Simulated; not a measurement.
Stress against strain in Ga

```
CELL_PARAMETERS angstrom
-1.40400 1.40400 2.22900
1.40400 -1.40400 2.22900
1.40400 1.40400 -2.22900
ATOMIC_POSITIONS crystal
Ga 0.00000 0.00000 0.00000
```

The cell is COD entry 9012723, as deposited and not checked against the literature; nothing was relaxed.

Theory: DFT, PBE, all-electron LAPW, scalar-relativistic.

Numerical set-up: a Γ-centred 14×14×16 k mesh, Fermi–Dirac smearing of 0.05 eV, basis error target 0.25 meV/atom, no spin polarisation; this mesh doesn't keep the crystal's whole symmetry, which leaves small spurious terms.

The strain is applied along the Cartesian axes of the cell as listed (the other components stay zero). Fractional coordinates are held (clamped ions).

σ is the change of stress from the unstrained cell, whose pressure is 4.32 GPa (positive in compression); in σ tension is positive, so slopes are stress–strain coefficients at that pressure. In a metal the k mesh adds noise.

Only quantities that a quadratic follows smoothly over the whole series are listed; rougher ones are left out.

```
    εzz  σzz (GPa)  σxx (GPa)
-0.0300      -2.99      -1.87
-0.0200      -1.88      -1.21
-0.0100      -0.85      -0.61
 0.0000       0.00       0.00
 0.0200       1.54       1.11
 0.0300       1.90       1.78
```

Fit the series and read off the stiffness at zero strain.

Least-squares fits y = p0 + p1 x + p2 x² to the rows give σzz (GPa): p1 = 82.7, p2 = -630; σxx (GPa): p1 = 59.9, p2 = -43. So C33 = 83 GPa and C13 = 60 GPa, for these axes.

One run, at εzz = 0.0100, is withheld. Predict its row.

The fits give 0.81, 0.58; the run gave 0.89, 0.53.

Run times: 7 timed runs behind this took 54 to 69 s of wall time each (median 59 s), on one thread of Arm Neoverse V1. Launch command: `dft run input.yaml --threads 1 --pin off --max-ram 3072MiB --backend cpu --events-out ev --progress --plain --runs-dir out`. The hosts were shared, and the program was a development build.
